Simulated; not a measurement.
## CuO (Tenorite): equation of state with PBEsol

The system is CuO (Tenorite).

```
CELL_PARAMETERS angstrom
2.34185 -1.71130 0.00000
2.34185 1.71130 0.00000
-0.85003 0.00000 5.05787
ATOMIC_POSITIONS crystal
Cu 0.50000 0.00000 0.50000
Cu 0.00000 0.50000 0.00000
O 0.41840 0.58160 0.75000
O 0.58160 0.41840 0.25000
```

```
Program             : unnamed code
Task                : equation of state
Functional          : PBEsol
Potentials or basis : all-electron LAPW, scalar-relativistic
Basis error allowed : 0.001 eV/atom
k mesh              : 10 × 10 × 5
Occupations         : fermi-dirac, width 0.05 eV
Spin                : no spin polarisation
```

The equilibrium volume is 9.98 Å³/atom, the bulk modulus at fixed shape and positions is 186 GPa and the pressure derivative of the bulk modulus is 4.7.

Energy against volume, from the lowest point:
```csv
volume (Å³/atom),energy (meV/atom)
9.527,13.02
9.730,3.74
9.932,0.00
10.135,1.19
10.338,6.78
10.540,16.28
10.743,29.28
```

All runs of the series together: 4.8 min on 2 threads of Arm Neoverse V2, with other jobs on the host.

Caveat: the cell was scaled at fixed shape and fractional positions, which overstates the stiffness of a crystal with free parameters, most of all of layers and chains; the run has no spin polarisation.
